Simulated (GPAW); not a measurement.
# CuNi (R-3m) in GPAW: equation of state with PBEsol

Aim: the equation of state of CuNi with PBEsol.

Everything below comes from runs of GPAW 26.7.0. Logs are shortened: lines on timing, memory, paths and dates and some standing lists are left out, and cuts for length are marked. The log counts tension as positive stress, the text compression.

## 1. The crystal as given

Symmetry: R-3m, No. 166, trigonal system. Conventional cell: a = 2.478 Å, b = 2.478 Å, c = 12.215 Å, α = 90.00°, β = 90.00°, γ = 120.00°. Cu (site symmetry -3m) is surrounded by 6 Cu at 2.48 Å and 6 Ni at 2.49 Å. Ni (site symmetry -3m) is surrounded by 6 Ni at 2.48 Å and 6 Cu at 2.49 Å.

The cell comes from a database or a generator and needn't be the stable form of this composition.

## 2. Equation of state, PBEsol, collinear spin, ferromagnetic start

Input file run.py:

```python
from ase import Atoms
from ase.eos import EquationOfState
from ase.io import Trajectory
from ase.units import GPa
from ase.parallel import parprint
from gpaw import GPAW, PW, setup_paths

setup_paths.insert(0, '.')

atoms = Atoms(['Cu', 'Ni'],
              cell=[[1.2389857026, 0.7153287289, 4.0715166638],
                    [-1.2389857026, 0.7153287289, 4.0715166638],
                    [0.0, -1.4306574578, 4.0715166638]],
              scaled_positions=[[0.0, 0.0, 0.0],
                                [0.5, 0.5, 0.5]],
              pbc=True)
atoms.set_initial_magnetic_moments([0.6, 1.0])

traj = Trajectory('eos.traj', 'w')
volumes, energies = [], []
for x in [0.94, 0.96, 0.98, 1.0, 1.02, 1.04, 1.06]:
    a = atoms.copy()
    a.set_cell(atoms.cell * x**(1 / 3), scale_atoms=True)
    calc = GPAW(mode=PW(600),
                xc='PBEsol',
                kpts={'size': (8, 8, 8), 'gamma': True},
                occupations={'name': 'fermi-dirac', 'width': 0.05},
                nbands=26,
                convergence={'density': 1e-05, 'energy': 1e-05},
                maxiter=150,
                txt=f'eos-{x:.2f}.txt')
    a.calc = calc
    energies.append(a.get_potential_energy(force_consistent=True))
    volumes.append(a.get_volume())
    p = -a.get_stress()[:3].mean() / GPa
    calc.write(f'eos-{x:.2f}.gpw')
    traj.write(a)
    parprint(f'{x:.2f} {volumes[-1]:10.4f} A^3 {energies[-1]:14.6f} eV {p:9.3f} GPa', flush=True)

v0, e0, B = EquationOfState(volumes, energies, eos='birchmurnaghan').fit()
parprint(f'V0 = {v0:.4f} A^3, E0 = {e0:.6f} eV, B0 = {B / GPa:.2f} GPa')
```

Potentials or basis: PAW data sets generated in the run's folder for this functional, pw.

Run with:

```sh
> gpaw-setup -f PBEsol Cu Ni
> OMP_NUM_THREADS=1 mpirun -n 4 gpaw python run.py
```

The program printed:

```text
__  _  _
 | _ |_)|_||  |
 |__||  | ||/\| - 26.7.0

Input parameters:
  mode=PW(ecut=600.0),
  convergence={'density': 1e-05, 'energy': 1e-05},
  kpts=MonkhorstPack(size=(8, 8, 8), gamma=True),
  maxiter=150,
  nbands=26,
  occupations=Occupations(name='fermi-dirac', width=0.05),
  xc=XC(name='PBEsol')

Diagonalizing LCAO Hamiltonian
Converting LCAO to pw mode

       Ni

       Cu

Atoms  # Å, Bohr magnetons
|   | symbol |        x |        y |        z |    initial magnetic moments |
|---|--------|----------|----------|----------|-----------------------------|
| 0 |     Cu | 0.000000 | 0.000000 | 0.000000 | ( 0.0000,  0.0000,  0.6000) |
| 1 |     Ni | 0.000000 | 0.000000 | 5.982602 | ( 0.0000,  0.0000,  1.0000) |

Unit cell  # Å
| periodic |         x |         y |        z |  lengths |    angles |
|----------|-----------|-----------|----------|----------|-----------|
|      yes |  1.213693 |  0.700726 | 3.988401 | 4.227459 | 33.368540 |
|      yes | -1.213693 |  0.700726 | 3.988401 | 4.227459 | 33.368540 |
|      yes |  0.000000 | -1.401452 | 3.988401 | 4.227459 | 33.368540 |

Number of symmetries: 12
Symmetry operations  # r_c * U_cc + t_c -> r_c
|    | kind |            matrix            |
|----|------|------------------------------|
|  0 |  E   |  1, 0, 0,  0, 1, 0,  0, 0, 1 |
|  1 |  σ   |  1, 0, 0,  0, 0, 1,  0, 1, 0 |
|  2 |  σ   |  0, 1, 0,  1, 0, 0,  0, 0, 1 |
|  3 |  C3  |  0, 1, 0,  0, 0, 1,  1, 0, 0 |
|  4 |  C3  |  0, 0, 1,  1, 0, 0,  0, 1, 0 |
|  5 |  σ   |  0, 0, 1,  0, 1, 0,  1, 0, 0 |
|  6 |  C2  |  0, 0,-1,  0,-1, 0, -1, 0, 0 |
|  7 |  S6  |  0, 0,-1, -1, 0, 0,  0,-1, 0 |
|  8 |  S6  |  0,-1, 0,  0, 0,-1, -1, 0, 0 |
|  9 |  C2  |  0,-1, 0, -1, 0, 0,  0, 0,-1 |
| 10 |  C2  | -1, 0, 0,  0, 0,-1,  0,-1, 0 |
| 11 |  i   | -1, 0, 0,  0,-1, 0,  0, 0,-1 |

BZ-sampling:
  Number of BZ points: 512
  Number of IBZ points: 65

  Monkhorst-Pack size: [8, 8, 8]
  Monkhorst-Pack shift: [0.0625, 0.0625, 0.0625]

K-points  # in reciprocal-cell coordinates
|     |                                coordinates |     weight |
|-----|--------------------------------------------|------------|
|   0 | (  0.00000000,   0.00000000,   0.00000000) | 0.00195312 |
|   1 | (  0.12500000,   0.00000000,  -0.12500000) | 0.01171875 |
|   2 | (  0.12500000,   0.00000000,   0.00000000) | 0.01171875 |
|   3 | (  0.12500000,   0.12500000,  -0.12500000) | 0.01171875 |
|   4 | (  0.12500000,   0.12500000,   0.00000000) | 0.01171875 |
|   5 | (  0.12500000,   0.12500000,   0.12500000) | 0.00390625 |
|   6 | (  0.25000000,  -0.12500000,  -0.12500000) | 0.01171875 |
|   7 | (  0.25000000,   0.00000000,  -0.25000000) | 0.01171875 |
|   8 | (  0.25000000,   0.00000000,  -0.12500000) | 0.02343750 |
|   9 | (  0.25000000,   0.00000000,   0.00000000) | 0.01171875 |
| ... |                                            |            |
|  64 | (  0.50000000,   0.50000000,   0.50000000) | 0.00195312 |

Plane wave coefficients: 689
Cutoff: 600.0 eV

Spin-components: 2 (collinear spins)
Bands:           26
Projectors:      12
Spin-degeneracy: 1
Datatype:        complex128

Parallelization:
  kpt:    4
  domain: 1
  band:   1

Density:
  Valence electrons: 27.0
  Components: 2
  Grid points: [24 24 24]
  Charge: 0.0  # |e|

Potential:
  Grid points: [24 24 24]

species:
  Cu:
    name:    Copper
    Z:       29.0
    valence: 11
    core:    18
    charge:  0.0  # [|e|]
    compensation charges:
      type: gauss
      rc: 0.33  # [Å]
      lmax: 2
    cutoffs:
      filter: 2.06  # [Å]
      core: 2.43  # [Å]
    projectors
    | kind |    occ | energy [eV] | rcut [Å] |
    |------|--------|-------------|----------|
    |   4s |  1.000 |      -4.607 |    1.164 |
    |   4p |  0.000 |      -0.637 |    1.164 |
    |   3d | 10.000 |      -5.060 |    1.058 |
    |    s |        |      22.604 |    1.164 |
    |    p |        |      26.574 |    1.164 |
    |    d |        |      22.151 |    1.058 |

    Using partial waves for Cu as LCAO basis

  Ni:
    name:    Nickel
    Z:       28.0
    valence: 16
    core:    12
    charge:  0.0  # [|e|]
    compensation charges:
      type: gauss
      rc: 0.36  # [Å]
      lmax: 2
    cutoffs:
      filter: 2.14  # [Å]
      core: 1.98  # [Å]
    projectors
    | kind |    occ | energy [eV] | rcut [Å] |
    |------|--------|-------------|----------|
    |   4s |  2.000 |      -5.661 |    1.164 |
    |   3p |  6.000 |     -71.261 |    1.207 |
    |   4p |  0.000 |      -1.193 |    1.207 |
    |   3d |  8.000 |      -8.901 |    1.138 |
    |    s |        |      21.550 |    1.164 |
    |    d |        |      18.310 |    1.138 |

    Using partial waves for Ni as LCAO basis

Reference energy: -86317.069320  # eV

eigensolver:
  PPCG
  Converge bands: occupied
  niter=2

density mixing:
  MSR1-Mixer
  Pratt-step length: 0.05
  Maximum mixing coefficient: 0.75
  Old densities: 10
  SVD Regularization: 0.005
  Good broyden scale: 1.0
  Trust region scale: 1.0
  Backstep threshold: 4.0
  History deletion threshold: 6.0
  Fourier metric: weight=20.0, sigma=0.015

occupation numbers:
  Fermi-Dirac:
    width: 0.0500  # eV

poisson solver:
  ecut: 4800.0  # eV

xc functional:
  name: PBEsol with 2 nearest neighbor stencil

convergence criteria:
- Maximum integral of absolute [dens]ity change: 1e-05 electrons / valence electron
- Maximum [total energy] change in last 3 cyles: 1e-05 eV / valence electron
- Maximum integral of absolute [eigenst]ate change: 4e-08 eV^2 / valence electron
maximum number of iterations: 150

SCF iterations
|iter     | |      energy | eigst |  dens |  magmom |
|---------|-|-------------|-------|-------|---------|
|iter:   1| |  -17.469592 | -0.02 |       |  +1.5945|
|iter:   2| |  -12.587781 | -2.01 | -0.68 |  +1.5229|
|iter:   3| |  -12.059721 | -2.64 | -0.97 |  +1.4008|
|iter:   4| |  -12.000307 | -3.39 | -1.23 |  +1.2851|
|iter:   5| |  -12.026614 | -3.47 | -1.33 |  +1.0576|
|iter:   6| |  -12.059997 | -3.19 | -1.45 |  +0.7066|
|iter:   7| |  -12.084493 | -3.24 | -1.80 |  +0.3367|
|iter:   8| |  -12.083824 | -5.02 | -2.29 |  +0.2866|
|iter:   9| |  -12.083354 | -5.26 | -2.47 |  +0.2862|
|iter:  10| |  -12.083089 | -5.58 | -2.80 |  +0.2865|
|iter:  11| |  -12.083054 | -6.55 | -3.30 |  +0.2885|
|iter:  12| |  -12.083040c| -7.48c| -3.75 |  +0.2880|
|iter:  13| |  -12.083034c| -8.54c| -4.44 |  +0.2879|
|iter:  14| |  -12.083034c| -7.78c| -4.78 |  +0.2878|
|iter:  15| |  -12.083034c| -9.11c| -5.50c|  +0.2878|

Converged in 15 steps
Energy contributions relative to reference atoms: (reference = -86317.069320)

Energy contributions:
  Kinetic:          -1.621279
  Coulomb:           2.457895
  Zero:              0.136848
  External:          0.000000
  Xc:              -13.050341
  Entropy:          -0.012316
  Spinorbit:         0.000000
  ----------------------------
  Free energy:     -12.089193
  Extrapolated:    -12.083034

dipole moment: (-0.000000, -0.000000, -26.300075)  # |e|*Ang

Total magnetic moment: (0.000000, 0.000000, 0.287787)

Local magnetic moments
|        x |        y |         z |
|----------|----------|-----------|
| 0.000000 | 0.000000 | -0.013032 |  # Cu   0
| 0.000000 | 0.000000 |  0.319821 |  # Ni   1

Fermi level: 9.338
Eigenvalues  # (at kpt = [0.000, 0.000, 0.000])
| band index |      eig [eV] | occ [0-1] |      eig [eV] | occ [0-1] |
|------------|---------------|-----------|---------------|-----------|
|          0 |       -54.126 |     1.000 |       -53.666 |     1.000 |
|        ... |               |           |               |           |
|          7 |         6.718 |     1.000 |         6.876 |     1.000 |
|          8 |         6.731 |     1.000 |         6.876 |     1.000 |
|          9 |         6.731 |     1.000 |         6.880 |     1.000 |
|         10 |         7.747 |     1.000 |         8.036 |     1.000 |
|         11 |         7.747 |     1.000 |         8.036 |     1.000 |
|         12 |         8.458 |     1.000 |         8.433 |     1.000 |
[... 8 lines left out ...]
|         21 |        37.357 |     0.000 |        37.383 |     0.000 |
|         22 |        37.547 |     0.000 |        37.536 |     0.000 |
|        ... |               |           |               |           |
|         25 |        40.098 |     0.000 |        40.117 |     0.000 |

No gap
No difference between direct/indirect transitions

Stress tensor  # eV/Ang^3
|         x |         y |         z |
|-----------|-----------|-----------|
| -0.102546 | -0.000000 | -0.000000 |
| -0.000000 | -0.102546 | -0.000000 |
| -0.000000 | -0.000000 | -0.101211 |

# Writing to eos-0.94.gpw (mode='')
```

It took 3.9 min on 4 MPI ranks of Arm Neoverse V2, shared host; peak memory 0.34 GiB.

What came out:

- Equilibrium volume: 10.91 Å³/atom
- Bulk modulus at fixed shape and positions: 199 GPa
- Pressure derivative of the bulk modulus: 5.0

Energy against volume, from the lowest point:
```tsv
volume (Å³/atom)	energy (meV/atom)
10.176	34.97
10.393	16.48
10.609	5.08
10.826	0.00
11.042	0.52
11.259	6.03
11.475	15.96
```

Caveat: the k mesh is coarse (spacing up to 0.37 Å⁻¹), so the values aren't converged; with these Cu and Au data sets, volumes or pressures lay over 1.5 % or 2 GPa off other programs in two to four cells of ten; the stock nickel data set gives pressures a few GPa off other programs; the cell was scaled at fixed shape and fractional positions, which overstates the stiffness of a crystal with free parameters, most of all of layers and chains; the program warned that so skewed a cell can give wrong results.
